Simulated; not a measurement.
# MoSeS: notebook

One slab, MoSeS, is run at these levels: LDA, r2SCAN; tasks: band structure.

Program: an electronic-structure code. These are calculated values, not measurements. Logs are shortened: lines on timing, memory, paths and dates and some standing lists are left out, and cuts for length are marked.

## (1) The slab as given

The cell holds a slab with vacuum, 6 atoms: a = 3.250 Å, b = 3.250 Å, c = 22.182 Å, α = 90.00°, β = 90.00°, γ = 120.00°.

## (2) Band structure, LDA

Contents of input.yaml:

```yaml
crystal:
  lattice:
    - [3.2498074647, 0.0, 0.0]
    - [-1.6249037323, 2.8144158218, 0.0]
    - [0.0, 0.0, 22.1820353282]
  atoms:
    - { symbol: Mo, position: [0.6666666667, 0.3333333333, 0.4502804] }
    - { symbol: Mo, position: [0.3333333333, 0.6666666667, 0.15159088] }
    - { symbol: Se, position: [0.3333333333, 0.6666666667, 0.3745676] }
    - { symbol: Se, position: [0.3333333333, 0.6666666667, 0.52593652] }
    - { symbol: S, position: [0.6666666667, 0.3333333333, 0.22068462] }
    - { symbol: S, position: [0.6666666667, 0.3333333333, 0.08254398] }
hamiltonian:
  xc: lda
  pseudopotentials: { kind: paw }
kpoints:
  mp_grid: { grid: [9, 9, 2] }
  band_path:
    path:
      - [[0.0, 0.0, 0.0], [0.5, 0.0, 0.0], [0.3333333333, 0.3333333333, 0.0], [0.0, 0.0, 0.0], [0.0, 0.0, 0.5], [0.5, 0.0, 0.5], [0.3333333333, 0.3333333333, 0.5], [0.0, 0.0, 0.5]]
      - [[0.5, 0.0, 0.5], [0.5, 0.0, 0.0]]
      - [[0.3333333333, 0.3333333333, 0.0], [0.3333333333, 0.3333333333, 0.5]]
    npoints: 14
scf:
  occupations: { method: fermi_dirac, width: 0.05 }
  n_extra_bands: 15
output:
  forces: true
  stress: true
  eigenvalues: true
  fatbands: true
```

Potentials or basis: built-in PAW.

The run is started by

```bash
> dft run input.yaml --threads 2 --pin off --max-ram 5632MiB --backend cpu --events-out ev --progress --plain --runs-dir out
```

What it wrote:

```text
Warning: RAYON_NUM_THREADS=2 ignored (pool sized by the plan → 2); use --threads N
scf.n_extra_bands = 15 over 36 filled bands (N_el = 72.0): the run solves 51 bands
Engine: dft, aarch64-unknown-linux-gnu
Pseudopotentials: kind: paw
Pseudopotential: Mo, paw, valence charge 14, recommended cutoff 420 eV (normal), Mo.paw
Pseudopotential: Se, paw, valence charge 16, recommended cutoff 420 eV (normal), Se.paw
Pseudopotential: S, paw, valence charge 6, recommended cutoff 420 eV (normal), S.paw
Functional definition: SPW92
  exchange = slater_x
  correlation = pw_c
Crystal: 6 atoms, lattice volume = 202.884 Å³
Basis set: ecut = 420 eV, 4035 PW (Γ)
Bands: 51, of which v1, the nominal top of the filled ones, is band 36 counted from 1 (35 counted from 0)
Symmetry: 6 space group operations
Space group: P3m1 (ITA 156), of the structure as read, at distance tolerance 5.9e-5 Å
k-points: 24 of 162 (time reversal used)
Non-local potential: Mo, projectors of the file, l = 0: 3, l = 1: 2, l = 2: 2, l = 3: 1
Non-local potential: Se, projectors of the file, l = 0: 2, l = 1: 2, l = 2: 3, l = 3: 1
Non-local potential: S, projectors of the file, l = 0: 2, l = 1: 2, l = 2: 2
PAW form: soft (Blöchl's): semilocal exchange-correlation on the pseudo side does not see the compensation charge
PAW frozen core: Mo, regenerated for the run's functional, and the local potential with it (the file was generated under x = pbe(κ = 0.804, μ = 0.2195149727645171), c = pbe(β = 0.06672455060314922))
PAW frozen core: Se, regenerated for the run's functional, and the local potential with it (the file was generated under x = pbe(κ = 0.804, μ = 0.2195149727645171), c = pbe(β = 0.06672455060314922))
PAW frozen core: S, regenerated for the run's functional, and the local potential with it (the file was generated under x = pbe(κ = 0.804, μ = 0.2195149727645171), c = pbe(β = 0.06672455060314922))
PAW one-centre angular grid: Mo, 590 points (default); XC on 64 Gauss nodes
PAW one-centre angular grid: Se, 590 points (default); XC on 64 Gauss nodes
PAW one-centre angular grid: S, 110 points (default); XC on 64 Gauss nodes
Initial density: superposition of atomic densities (neutral atoms: chi_scale 0, normalization atom), corrected by the library's trained network
Initial wavefunctions: pseudopotential atomic-orbital guess
Functional: x = slater, c = lda
SCF iter   1: F=—  HF=-22196.142907 eV  |F-HF|=—  |Δ(HF+E_count)|=         —  Δρ=6.04e-3  dr2=9.96e-2  ethr=1.77e-3  ⟨swp⟩=8.7  Hψ=5844  notcnv=0  defer=50
preconditioner: auto → Resta (q_TF=auto, 2.296 Å⁻¹)  ε∞=3.4  [insulator: Δε(μ)=0.807 eV  Ē_g=10.116 eV  σ=0.050 eV  W_gap=1.00  n_scr=34 (ndim 8)  ℏωp=15.6 eV  f_vac=0.423  D(μ)=0.00/eV (n_scr^D=0)  ε∞_Penn≈3.4  vacuum switching on, ρ_ref=7.4e-3 e/Å³]
SCF iter   2: F=—  HF=-22196.143871 eV  |F-HF|=—  |Δ(HF+E_count)|=   9.64e-4  Δρ=3.58e-3  dr2=6.67e-2  ethr=1.38e-4  ⟨swp⟩=2.8  Hψ=1914  notcnv=0  defer=164
SCF iter   3: F=—  HF=-22196.138465 eV  |F-HF|=—  |Δ(HF+E_count)|=   5.41e-3  Δρ=2.27e-3  dr2=6.44e-3  ethr=9.27e-5  ⟨swp⟩=2.0  Hψ=1386  notcnv=0  defer=164
SCF iter   4: F=—  HF=-22196.138994 eV  |F-HF|=—  |Δ(HF+E_count)|=   5.30e-4  Δρ=7.52e-4  dr2=3.42e-3  ethr=8.95e-6  ⟨swp⟩=2.0  Hψ=1362  notcnv=0  defer=164
SCF iter   5: F=—  HF=-22196.138654 eV  |F-HF|=—  |Δ(HF+E_count)|=   3.41e-4  Δρ=1.98e-4  dr2=1.05e-4  ethr=4.75e-6  ⟨swp⟩=1.8  Hψ=1214  notcnv=0  defer=164
SCF iter   6: F=—  HF=-22196.138656 eV  |F-HF|=—  |Δ(HF+E_count)|=   2.37e-6  Δρ=9.76e-5  dr2=5.87e-5  ethr=1.46e-7  ⟨swp⟩=2.5  Hψ=1750  notcnv=0  defer=164
SCF iter   7: F=—  HF=-22196.138536 eV  |F-HF|=—  |Δ(HF+E_count)|=   1.20e-4  Δρ=6.31e-5  dr2=2.20e-5  ethr=8.15e-8  ⟨swp⟩=2.0  Hψ=1310  notcnv=0  defer=164
SCF iter   8: F=—  HF=-22196.138534 eV  |F-HF|=—  |Δ(HF+E_count)|=   2.70e-6  Δρ=2.49e-5  dr2=1.60e-6  ethr=3.05e-8  ⟨swp⟩=2.0  Hψ=1194  notcnv=0  defer=164
SCF iter   9: F=—  HF=-22196.138534 eV  |F-HF|=—  |Δ(HF+E_count)|=   1.46e-7  Δρ=1.63e-5  dr2=1.27e-6  ethr=2.23e-9  ⟨swp⟩=2.2  Hψ=1652  notcnv=0  defer=164
SCF iter  10: F=-22196.138533 eV  HF=-22196.138533 eV  |F-HF|=3.44e-8  |Δ(HF+E_count)|=   1.82e-7  Δρ=4.27e-6  dr2=7.00e-8  ethr=1.39e-10  ⟨swp⟩=14.5  Hψ=6980  notcnv=0
SCF 1 converged in 10 iterations: F = -22196.138533 eV  dr2 = 7.00e-8
NSCF: frozen V_eff on 129 k-points
SCF converged after 10 iterations
Free energy (F): -22196.138533 eV
Harris-Foulkes:  -22196.138533 eV  (|F-HF|=3.44e-8)
Internal energy: -22196.138498 eV  (E = F + TS)
E sigma→0 (E₀):  -22196.138516 eV
Entropy (-TS):   -0.000035 eV (-0.006 meV/atom)
Fermi energy:    4.246791 eV
--- Per-component energies (eV) ---
  E_band       = -1527.132674
  E_kinetic    = 1335.750735
  E_local      = -50100.614299  (includes V_loc(G=0)·N_el)
  E_nonlocal   = -823.704807
  E_hartree    = 24385.472531
  E_xc         = -765.281982
  E_vxc        = -830.726909  (∫ρ·V_xc dr)
  E_paw        = -10970.216886  (= ΣΔE_a)
  E_vpaw       = 121.187814  (= ΣTr[D̂ρ^β])
  E_aug_tail   = -0.001157  (compensation charges beyond the density's cutoff)
  E_ewald      = 14736.770615
  E_core_change = 5.686752  (= ΣΔE_core)
  E_smearing   = -0.000035  (= −TS)
  E_closure    = 0.000000  (closes the sum)
  Σ components = -22196.138533   (vs F -22196.138533, Δ=0.00e0)
--- Forces (eV/Å), atoms counted from 1 ---
  atom   1  Mo     0.00000000     0.00000000    -0.00674660
  atom   2  Mo     0.00000000    -0.00000000    -0.00089876
  atom   3  Se    -0.00000000    -0.00000000     0.32573447
  atom   4  Se    -0.00000000     0.00000000    -0.41339239
  atom   5  S      0.00000000    -0.00000000    -0.32188003
  atom   6  S      0.00000000     0.00000000     0.41703692
  max |Σ_I F_I| component: 1.46e-4 eV/Å
--- Stress (GPa, compression-positive) ---
       -3.688093      -0.000000       0.000000
       -0.000000      -3.688093      -0.000000
        0.000000      -0.000000      -2.366302
  P = ⅓ Tr σ = -3.2475 GPa (-32.475 kbar)
--- Band table (eV; the first three rows and the last of 24) ---
  k-point 0: bands = ["-57.5298", "-56.7443", "-43.6400", "-43.6400", "-43.6329", "-43.6329", "-43.6031", "-43.6031", "-43.5939", "-43.5939", "-43.5887", "-43.5785", "-31.6940", "-31.5500", "-31.5500", "-30.9936", "-30.7476", "-30.7476", "-10.6676", "-10.5279", "-9.5445", "-9.2579", "-2.2941", "-1.6442", "0.4679", "0.4679", "1.3392", "1.5744", "1.5744", "1.8202", "1.8202", "2.2163", "2.8415", "2.8415", "3.3052", "3.8015", "5.8485", "5.8485", "6.1822", "6.1822", "6.9040", "6.9040", "7.1291", "7.1291", "8.7072", "8.9098", "9.2659", "9.9572", "10.7961", "11.7919", "12.0598"]
  k-point 1: bands = ["-57.5298", "-56.7443", "-43.6400", "-43.6400", "-43.6329", "-43.6329", "-43.6031", "-43.6031", "-43.5939", "-43.5939", "-43.5887", "-43.5785", "-31.6940", "-31.5500", "-31.5500", "-30.9936", "-30.7476", "-30.7476", "-10.6676", "-10.5279", "-9.5445", "-9.2579", "-2.2941", "-1.6442", "0.4679", "0.4679", "1.3392", "1.5744", "1.5744", "1.8202", "1.8202", "2.2163", "2.8415", "2.8415", "3.3052", "3.8015", "5.8485", "5.8485", "6.1822", "6.1822", "6.9040", "6.9040", "7.1291", "7.1291", "8.7615", "8.8245", "9.2991", "9.9716", "10.7764", "11.7902", "11.9783"]
  k-point 2: bands = ["-57.5264", "-56.7410", "-43.6399", "-43.6394", "-43.6329", "-43.6323", "-43.6033", "-43.6032", "-43.5941", "-43.5939", "-43.5884", "-43.5782", "-31.6869", "-31.5867", "-31.5584", "-30.9857", "-30.7839", "-30.7558", "-10.4997", "-10.3509", "-9.4454", "-9.1944", "-2.1070", "-1.4320", "0.1156", "0.6444", "0.7577", "1.3195", "1.3789", "1.4254", "2.0005", "2.2577", "2.5618", "2.9636", "3.2663", "3.6209", "5.6718", "5.8320", "5.9890", "6.1459", "6.4234", "6.4848", "6.8696", "7.1490", "9.0831", "9.3445", "9.8041", "10.6171", "11.1494", "12.1998", "12.5581"]
  k-point 23: bands = ["-57.4973", "-56.7123", "-43.6372", "-43.6368", "-43.6300", "-43.6297", "-43.6047", "-43.6040", "-43.5954", "-43.5947", "-43.5860", "-43.5757", "-31.7831", "-31.7443", "-31.6254", "-30.9765", "-30.9399", "-30.9171", "-8.7264", "-8.5155", "-8.3219", "-8.2973", "-2.0158", "-1.3139", "-1.2181", "-0.8014", "-0.7314", "-0.2726", "-0.2062", "0.3806", "0.6070", "0.7978", "1.3416", "1.6745", "3.1495", "3.8857", "4.6001", "5.5383", "6.1829", "6.5500", "6.6191", "7.0726", "7.7819", "8.4312", "9.9930", "10.6901", "10.8190", "10.8408", "12.6552", "12.7278", "13.9223"]
```

Wall time 1.8 min (2 threads of Arm Neoverse V1, shared host); peak memory 0.87 GiB.

Results:

```yaml
Free_energy: -22196.1385 eV
Largest_force: 0.417 eV/Å
Band_gap_on_the_k_mesh: 0.71 eV, direct
Band_gap_along_the_path: 0.71 eV, direct
```

Forces in eV/Å, atoms in the order of the input:
```
Mo   0.000  0.000 -0.007
Mo   0.000  0.000 -0.001
Se   0.000  0.000  0.326
Se   0.000  0.000 -0.413
S    0.000  0.000 -0.322
S    0.000  0.000  0.417
```

Stress tensor (GPa, compression positive):
```
-3.69  0.00  0.00
 0.00 -3.69  0.00
 0.00  0.00 -2.37
```

Levels at the corners of the path, in eV from the valence-band top:
```tsv
point	band 33	band 34	band 35	band 36	band 37	band 38	band 39	band 40
Γ	-1.04	-1.04	-0.58	-0.08	1.96	1.96	2.30	2.30
M	-1.79	-1.23	-0.75	-0.51	1.35	1.86	2.07	2.44
K	-2.54	-2.21	-0.74	0.00	0.71	1.65	2.30	2.66
Γ	-1.04	-1.04	-0.58	-0.08	1.96	1.96	2.30	2.30
A	-1.04	-1.04	-0.58	-0.08	1.96	1.96	2.30	2.30
L	-1.79	-1.23	-0.75	-0.51	1.35	1.86	2.07	2.44
H	-2.54	-2.21	-0.74	0.00	0.71	1.65	2.30	2.66
A	-1.04	-1.04	-0.58	-0.08	1.96	1.96	2.30	2.30
L	-1.79	-1.23	-0.75	-0.51	1.35	1.86	2.07	2.44
M	-1.79	-1.23	-0.75	-0.51	1.35	1.86	2.07	2.44
K	-2.54	-2.21	-0.74	0.00	0.71	1.65	2.30	2.66
H	-2.54	-2.21	-0.74	0.00	0.71	1.65	2.30	2.66
```

Caveat: the PAW data sets come from PBE, with cores solved anew for the run's functional, which leaves a small shift of forces and pressure.

## (3) Band structure, r2SCAN

Edit input.yaml of step 2 so:

```diff
@@ -13,3 +13,3 @@
 hamiltonian:
-  xc: lda
+  xc: r2scan
   pseudopotentials: { kind: paw }
@@ -30,2 +30,6 @@
   eigenvalues: true
-  fatbands: true
+  fatbands: false
+  write_density: true
+  write_potential: true
+  elf: true
+  volumetric_format: npy
```

Potentials or basis: built-in PAW.

The run is started by

```bash
> dft run input.yaml --threads 2 --pin off --max-ram 5632MiB --backend cpu --events-out ev --progress --plain --runs-dir out
```

Run time: 1.7 min. Hardware: 2 threads of Arm Neoverse V1, shared host; peak memory 1.4 GiB.

The run converged. Its results:

```
Free energy             : -22708.1374 eV
Largest force           : 0.026 eV/Å
Band gap on the k mesh  : 0.76 eV, direct
Band gap along the path : 0.76 eV, direct
```

Forces in eV/Å, atoms in the order of the input:
```
Mo   0.000  0.000 -0.002
Mo   0.000  0.000 -0.003
Se   0.000  0.000  0.026
Se   0.000  0.000 -0.019
S    0.000  0.000  0.005
S    0.000  0.000 -0.007
```

Levels at the corners of the path, in eV from the valence-band top:
```
point  band 33  band 34  band 35  band 36  band 37  band 38  band 39  band 40
    Γ    -1.14    -1.14    -0.59    -0.11     2.08     2.08     2.39     2.39
    M    -2.01    -1.30    -0.79    -0.63     1.43     1.95     2.19     2.58
    K    -2.77    -2.40    -0.79     0.00     0.76     1.76     2.51     2.86
    Γ    -1.14    -1.14    -0.59    -0.11     2.08     2.08     2.39     2.39
    A    -1.14    -1.14    -0.59    -0.11     2.08     2.08     2.39     2.39
    L    -2.01    -1.30    -0.79    -0.63     1.43     1.95     2.19     2.58
    H    -2.77    -2.40    -0.79     0.00     0.76     1.76     2.51     2.86
    A    -1.14    -1.14    -0.59    -0.11     2.08     2.08     2.39     2.39
    L    -2.01    -1.30    -0.79    -0.63     1.43     1.95     2.19     2.58
    M    -2.01    -1.30    -0.79    -0.63     1.43     1.95     2.19     2.58
    K    -2.77    -2.40    -0.79     0.00     0.76     1.76     2.51     2.86
    H    -2.77    -2.40    -0.79     0.00     0.76     1.76     2.51     2.86
```

Caveat: the PAW data sets come from PBE, with cores solved anew for the run's functional, which leaves a small shift of forces and pressure.
